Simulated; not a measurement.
# Relaxation of CaGe2

Method: DFT PBE, scalar-relativistic, plane waves, PAW. Settings: 420 eV cutoff, 12×12×12 k-mesh, Gaussian smearing of 0.10 eV, no spin polarisation.

What was changed in CaC2: C → Ge on all its sites, cell and atoms relaxed.

Command:

```bash
dft run input.yaml --threads 1 --pin off --max-ram 1331MiB --backend cpu --events-out ev --progress --plain --runs-dir out
```

Input:

```yaml
crystal:
  lattice:
    - [2.6824433909, 1.5487094138, 2.8831737685]
    - [-2.6824433909, 1.5487094138, 2.8831737685]
    - [0.0, -3.0974188276, 2.8831737685]
  atoms:
    - { symbol: Ca, position: [0.0, 0.0, 0.0] }
    - { symbol: Ge, position: [0.644170508, 0.644170508, 0.644170508] }
    - { symbol: Ge, position: [0.355829492, 0.355829492, 0.355829492] }
basis:
  ecutwfc: 420
kpoints:
  mp_grid: { grid: [12, 12, 12] }
hamiltonian:
  xc: pbe
scf:
  occupations: { method: gaussian, width: 0.1 }
output:
  forces: true
  stress: true
  eigenvalues: true
relax:
  adjacent_minimum: "off"
  f_tol: 0.01
  max_steps: 60
  cell: { stress_tol: 0.1 }
```

F is the free energy. Steps run on the plane waves of an earlier cell, but the last one, and at times one on the way, on a freshly chosen basis, so a repeated geometry can differ a little in energy.

Steps:

```csv
step,F − F(1) (eV),largest force component (eV/Å),V (Å³/atom),P (GPa)
1,0.0000,0.027,23.955,0.24
2,-0.0010,0.023,24.108,-0.10
3,-0.0011,0.009,24.075,-0.02
4,-0.0012,0.009,24.075,-0.02
```

Relaxed structure:

```yaml
crystal:
  lattice:
    - [2.69357, 1.55513, 2.87371]
    - [-2.69357, 1.55513, 2.87371]
    - [0.00000, -3.11026, 2.87371]
  atoms:
    - { symbol: Ca, position: [0.00000, 0.00000, 0.00000] }
    - { symbol: Ge, position: [0.64464, 0.64464, 0.64464] }
    - { symbol: Ge, position: [0.35536, 0.35536, 0.35536] }
```

It takes space group R-3m (No. 166, trigonal). Conventional cell: a = 5.387 Å, b = 5.387 Å, c = 8.621 Å, α = 90.00°, β = 90.00°, γ = 120.00°. Ca (site symmetry -3m) is surrounded by 8 Ge at 3.06 to 3.12 Å. Around Ge (site symmetry 3m) lie 1 Ge at 2.49 Å.

The run converged. The run took of the order of 60 core-seconds.